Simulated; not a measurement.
Density of states of Y₂In (P6_3/mmc, a = 5.392 Å, b = 5.392 Å, c = 6.775 Å, α = 90.00°, β = 90.00°, γ = 120.00°), in states per eV and primitive cell, averaged over bins of 0.5 eV. Theory: DFT r2SCAN, scalar-relativistic, plane waves, PAW.

Plane waves to 500 eV, a k mesh through Γ of 9×9×6 on the computed 6-atom cell and Gaussian smearing (0.10 eV); no spin polarisation.

The cell is relaxed at this level. The states (both spins) are summed by tetrahedra on a 14×14×9 mesh at the self-consistent density. Energies are bin centres; the table starts no lower than −8 eV and ends at 6 eV, or lower where the solved bands end.

It is a metal at this level.

| E − E_F (eV) | total | Y 4d | In 5p | Y 5s | In 5s |
| --- | --- | --- | --- | --- | --- |
| -7.20 | 0.42 | 0.00 | 0.01 | 0.23 | 0.16 |
| -6.70 | 0.96 | 0.04 | 0.05 | 0.44 | 0.40 |
| -6.20 | 1.84 | 0.20 | 0.10 | 0.56 | 0.92 |
| -5.70 | 4.56 | 1.29 | 0.14 | 0.43 | 2.59 |
| -5.20 | 0.23 | 0.08 | 0.00 | 0.01 | 0.12 |
| -4.70 | 0.00 | 0.00 | 0.00 | 0.00 | 0.00 |
| -4.20 | 0.00 | 0.00 | 0.00 | 0.00 | 0.00 |
| -3.70 | 0.34 | 0.08 | 0.14 | 0.10 | 0.01 |
| -3.20 | 2.96 | 0.80 | 1.26 | 0.68 | 0.08 |
| -2.70 | 2.86 | 1.02 | 1.20 | 0.42 | 0.12 |
| -2.20 | 2.69 | 1.16 | 1.06 | 0.31 | 0.07 |
| -1.70 | 5.12 | 2.45 | 2.06 | 0.40 | 0.04 |
| -1.20 | 7.47 | 4.22 | 2.80 | 0.20 | 0.04 |
| -0.70 | 2.93 | 1.66 | 1.05 | 0.07 | 0.04 |
| -0.20 | 4.53 | 3.73 | 0.49 | 0.12 | 0.03 |
| 0.30 | 8.12 | 7.28 | 0.38 | 0.13 | 0.03 |
| 0.80 | 3.30 | 2.85 | 0.18 | 0.13 | 0.03 |
| 1.30 | 5.75 | 4.82 | 0.38 | 0.30 | 0.08 |
| 1.80 | 5.78 | 4.82 | 0.39 | 0.25 | 0.07 |
| 2.30 | 6.58 | 5.23 | 0.39 | 0.43 | 0.12 |
| 2.80 | 6.56 | 5.14 | 0.39 | 0.34 | 0.15 |

The columns after the total are the main Löwdin projections on the occupied valence shells of the potentials; 3 others are left out. The rest of the total lies in those, in shells that are empty in the free atom, which aren't projected, and between the atoms.

Cost: 1 run of about 3.7 core-minutes, on Arm Neoverse V1 (shared hosts).